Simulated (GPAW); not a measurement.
A run of GPAW 26.7.0 is set up as follows.

run.py

```python
from ase import Atoms
from ase.dft.bandgap import bandgap
from ase.io import write
from ase.units import GPa
from gpaw import GPAW, PW

atoms = Atoms(['Pb', 'I', 'I'],
              cell=[[4.555, 0.0, 0.0],
                    [-2.2775, 3.9447457142, 0.0],
                    [0.0, 0.0, 6.977]],
              scaled_positions=[[0.0, 0.0, 0.0],
                                [0.6666666667, 0.3333333333, 0.735],
                                [0.3333333333, 0.6666666667, 0.265]],
              pbc=True)

calc = GPAW(mode=PW(600),
            xc='PBE',
            kpts={'size': (6, 6, 3), 'gamma': True},
            occupations={'name': 'fermi-dirac', 'width': 0.05},
            nbands=25,
            convergence={'density': 1e-05, 'energy': 1e-05},
            maxiter=150,
            txt='gpaw.txt')
atoms.calc = calc
energy = atoms.get_potential_energy()
forces = atoms.get_forces()
stress = atoms.get_stress()
calc.write('gs.gpw')
write('result.traj', atoms)
print(f'Energy: {energy:.6f} eV')
print('Forces (eV/A):')
print(forces.round(4))
print('Stress (GPa):', (stress / GPa).round(3))
print('Fermi level:', round(calc.get_fermi_level(), 4), 'eV')
print(f'Gap: {bandgap(calc)[0]:.4f} eV, direct: {bandgap(calc, direct=True)[0]:.4f} eV')

path = atoms.cell.bandpath('GMKGALHA,LM,KH', npoints=80, eps=1e-4)
bs_calc = calc.fixed_density(kpts=path, symmetry='off', nbands=46,
                             convergence={'bands': 'CBM+6.0', 'eigenstates': 1e-6}, txt='bands.txt')
bs = bs_calc.band_structure()
bs.write('bs.json')
print(f'Gap on the path: {bandgap(bs_calc)[0]:.4f} eV')
```

Potentials or basis: GPAW PAW data sets (gpaw-data 1.2.1), pw.

Run with:

```sh
$ OMP_NUM_THREADS=1 python run.py
```

What does it give for the largest force?

0.167 eV/Å.

Estimate the pressure.

1.8 GPa.

What does it give for the band gap on the k mesh?

2.35 eV, indirect (least direct gap 2.38 eV).

Levels at the corners of the path, in eV from the valence-band top:
| point | band 10 | band 11 | band 12 | band 13 | band 14 | band 15 | band 16 | band 17 | band 18 | band 19 |
| --- | --- | --- | --- | --- | --- | --- | --- | --- | --- | --- |
| Γ | -1.05 | -1.05 | -0.96 | -0.96 | -0.73 | 2.43 | 3.33 | 3.33 | 6.43 | 7.50 |
| M | -2.43 | -2.12 | -1.59 | -0.80 | -0.39 | 2.84 | 3.67 | 4.72 | 5.07 | 8.05 |
| K | -2.55 | -2.35 | -1.64 | -1.64 | -0.70 | 4.29 | 4.29 | 4.56 | 6.41 | 7.17 |
| Γ | -1.05 | -1.05 | -0.96 | -0.96 | -0.73 | 2.43 | 3.33 | 3.33 | 6.43 | 7.50 |
| A | -1.19 | -1.19 | -0.78 | -0.78 | 0.00 | 2.20 | 3.14 | 3.14 | 6.42 | 7.33 |
| L | -1.91 | -1.76 | -1.36 | -1.17 | -0.67 | 3.21 | 3.71 | 4.13 | 5.80 | 7.61 |
| H | -3.02 | -2.70 | -0.79 | -0.79 | -0.08 | 3.35 | 3.35 | 4.14 | 7.05 | 7.73 |
| A | -1.19 | -1.19 | -0.78 | -0.78 | 0.00 | 2.20 | 3.14 | 3.14 | 6.42 | 7.33 |
| L | -1.91 | -1.76 | -1.36 | -1.17 | -0.67 | 3.21 | 3.71 | 4.13 | 5.80 | 7.61 |
| M | -2.43 | -2.12 | -1.59 | -0.80 | -0.39 | 2.84 | 3.67 | 4.72 | 5.07 | 8.05 |
| K | -2.55 | -2.35 | -1.64 | -1.64 | -0.70 | 4.29 | 4.29 | 4.56 | 6.41 | 7.17 |
| H | -3.02 | -2.70 | -0.79 | -0.79 | -0.08 | 3.35 | 3.35 | 4.14 | 7.05 | 7.73 |

Caveat: spin-orbit coupling is left out, which as a rule narrows the gap of such compounds by several tenths of an eV; the mesh misses the band edges, which the band path finds closer together; this functional lacks dispersion, which binds the layers, so the pressure and a relaxed spacing across them are unreliable. PBE gaps usually lie below the measured ones, often by a third to a half.

The PBE band structure behind this (3 atoms in its input) took 8 min of wall time on one thread of Intel Xeon at 2.5 GHz (Skylake/Cascade Lake). The host was shared, so the time is rough.
